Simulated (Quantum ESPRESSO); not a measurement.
## InTe in Quantum ESPRESSO: the effect of functional

The system is InTe.

```
CELL_PARAMETERS angstrom
0.00000 3.08000 3.08000
3.08000 0.00000 3.08000
3.08000 3.08000 0.00000
ATOMIC_POSITIONS crystal
Te 0.50000 0.50000 0.50000
In 0.00000 0.00000 0.00000
```

Alike in all runs:

* Program: Quantum ESPRESSO 7.5
* Task: band structure
* Potentials or basis: SG15 PBE 1.2
* Cutoff: 952 eV
* Density cutoff: 3810 eV
* k mesh: 6 × 6 × 6
* Occupations: fermi-dirac, width 0.05 eV
* Spin: no spin polarisation

Problem. One run gave: pressure -0.2 GPa. Which functional did it use?
A. M06L
B. SCAN
C. r2SCAN

Solution. B.

```tsv
functional	pressure (GPa)
r2SCAN	0.5
SCAN	-0.2
M06L	4.7
```

Caveats: the potentials were made for another functional, which shifts forces and pressure.

Runs at the PBE level aren't shown here.

Wall-clock times with 2 atoms in the input: r2SCAN band structure, 8.9 min; SCAN band structure, 9.7 min; M06L band structure, 12 min. They ran on one thread of AMD EPYC 7B13 (Zen 3). Each time covers all that its run computed. The hosts were shared with other jobs.
